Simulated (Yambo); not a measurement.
**BeSe: optical spectrum by the Bethe-Salpeter equation with PBEsol**

Crystal: BeSe.

```
CELL_PARAMETERS angstrom
0.00000 2.53500 2.53500
2.53500 0.00000 2.53500
2.53500 2.53500 0.00000
ATOMIC_POSITIONS crystal
Se 0.75000 0.75000 0.75000
Be 0.00000 0.00000 0.00000
```

```
Program                                     : Yambo 5.3.0
Task                                        : optical spectrum by the Bethe-Salpeter equation
Functional                                  : PBEsol
Potentials or basis                         : PseudoDojo 0.4.1 SR PBEsol standard
Cutoff                                      : 1197 eV
Density cutoff                              : 4789 eV
k mesh                                      : 10 × 10 × 10
Occupations                                 : fixed
Spin                                        : no spin polarisation
k mesh of the self-consistent run           : 10 × 10 × 10
Random integration of the Coulomb term      : yes
Direction of the field or of q to 0         : x
Broadening                                  : 0.1 eV
Kernel                                      : screened exchange
Terms kept                                  : resonant and antiresonant, uncoupled
Solver                                      : Haydock recursion
Top of the energy range                     : 20 eV
Energy points                               : 200
Correction of the levels                    : none
Bands of the transition space (first, last) : [8, 13]
Bands in the response                       : 35
Cutoff of the response matrix               : 3 Ry
Cutoff of exchange and Vxc                  : 20 Ry
```

The band gap on the k mesh, mean-field level is 2.39 eV, indirect (least direct gap 4.55 eV).

Dielectric function (along the field direction of the input):
| energy (eV) | real part | imaginary part |
| --- | --- | --- |
| 0.30 | 7.14 | 0.01 |
| 1.31 | 7.51 | 0.06 |
| 2.31 | 8.55 | 0.16 |
| 3.32 | 11.23 | 0.45 |
| 4.42 | 24.94 | 10.87 |
| 5.43 | -1.19 | 16.00 |
| 6.43 | -0.25 | 7.82 |
| 7.54 | -5.66 | 5.33 |
| 8.54 | -3.01 | 1.96 |
| 9.55 | -2.75 | 2.09 |
| 10.65 | -1.94 | 0.53 |
| 11.66 | -1.27 | 0.46 |
| 12.66 | -0.92 | 0.27 |
| 13.77 | -0.52 | 0.14 |
| 14.77 | -0.24 | 0.03 |
| 15.78 | -0.03 | 0.03 |
| 16.88 | 0.13 | 0.01 |
| 17.89 | 0.24 | 0.01 |
| 18.89 | 0.33 | 0.01 |
| 20.00 | 0.42 | 0.01 |

It took 30 min on 1 thread of Intel(R) Xeon(R) 6975P-C (Granite Rapids), on a shared host.

Caveat: the transitions start from uncorrected Kohn-Sham levels, so peaks lie too low; exciton energies and binding change strongly with the k mesh and aren't converged on this one; spectra need much finer meshes, so this one isn't converged. A k mesh can miss the band edges.
